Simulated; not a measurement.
## Calculated quadrupolar parameters for Na₂S

The cell is a structure deposited in the COD, ions relaxed with PBE at fixed cell.

Space group Pnma (No. 62); a = 6.7070, b = 4.1200, c = 8.0250 Å.

| site | Wyckoff | site symmetry | x | y | z |
| --- | --- | --- | --- | --- | --- |
| Na1 | 4c | .m. | 0.1507 | 0.2500 | 0.5706 |
| Na5 | 4c | .m. | 0.0278 | 0.2500 | 0.1777 |
| S | 4c | .m. | 0.2507 | 0.2500 | 0.8849 |

One atom of each set is listed.

Method: Kohn–Sham DFT, PBE, plane waves and PAW, scalar-relativistic, 420 eV cutoff, Γ-centred 4×7×4 k-points, Fermi–Dirac smearing 0.02 eV.

C_Q = eQV_zz/h, which is 24.18 MHz for Q = 1 b and V_zz = 10²¹ V/m²; η = (V_xx − V_yy)/V_zz.

Na-23: I = 3/2, Q = 104.0 mb; S-33: I = 3/2, Q = -69.40 mb. Quadrupole moments are those of Pyykkö's year-2017 table.

| site | atoms | first shell | V_xx, V_yy, V_zz (10²¹ V/m²) | η | C_Q (MHz) |
| --- | --- | --- | --- | --- | --- |
| Na1 | 4 | 4 S at 2.61–2.71 Å | 0.17, 0.62, -0.78 | 0.58 | -1.97 |
| Na5 | 4 | 5 S at 2.78–3.04 Å; also 6 Na at 3.10–3.26 Å | -0.16, -0.33, 0.49 | 0.34 | 1.23 |
| S | 4 | 9 Na at 2.61–3.04 Å | 0.001, 0.64, -0.64 | 1.00 | 1.07 |

At this cell the PBE pressure is 7 GPa, so with PBE the cell would grow if it were relaxed. Where η is near 1 the sign of V_zz means little.

Time and hardware: a run of the calculation behind this (12 atoms in its input) took 59 s on one thread of Intel Xeon Platinum 8488C (Sapphire Rapids). Command: `dft run input.yaml --threads 1 --pin off --max-ram 2560MiB --backend cpu --events-out ev --progress --plain --runs-dir out`. The host was shared, so the time is rough. The program was a development build.
